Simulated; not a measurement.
Runs of the program on TiO2. It takes space group P4_2/mnm (No. 136, tetragonal). Conventional cell: a = 4.600 Å, b = 4.600 Å, c = 2.959 Å, α = 90.00°, β = 90.00°, γ = 90.00°. Ti (site symmetry mmm) is surrounded by 6 O at 1.95 to 1.98 Å. O (site symmetry m2m) is surrounded by 3 Ti at 1.95 to 1.98 Å. The cell is a database's computed one.

```tsv
level	gap on the mesh (eV)	pressure (GPa)	largest force (eV/Å)
LDA	(c)	-8.8	(b)
PBE	1.86	4.2	-
PBEsol	1.82	-2.8	0.07
r2SCAN	(a)	-1.1	0.06
```

Alike in all rows: task band structure; potentials or basis all-electron LAPW, scalar-relativistic; no spin polarisation; cell as given; k mesh 6 × 6 × 9; cutoff (eV) 379; smearing fermi-dirac 0.05 eV; basis error allowed 0.002 eV/atom.

Fill in the values left out.

(a) 2.19; (b) 0.13; (c) 1.78.

Time and hardware: 4 timed runs behind this (inputs of 6 atoms) took 8.5 to 9.7 s of wall time each, on 4 threads of AMD EPYC 9R45 (Zen 5). The hosts were shared, so the times are rough. The program was a development build.
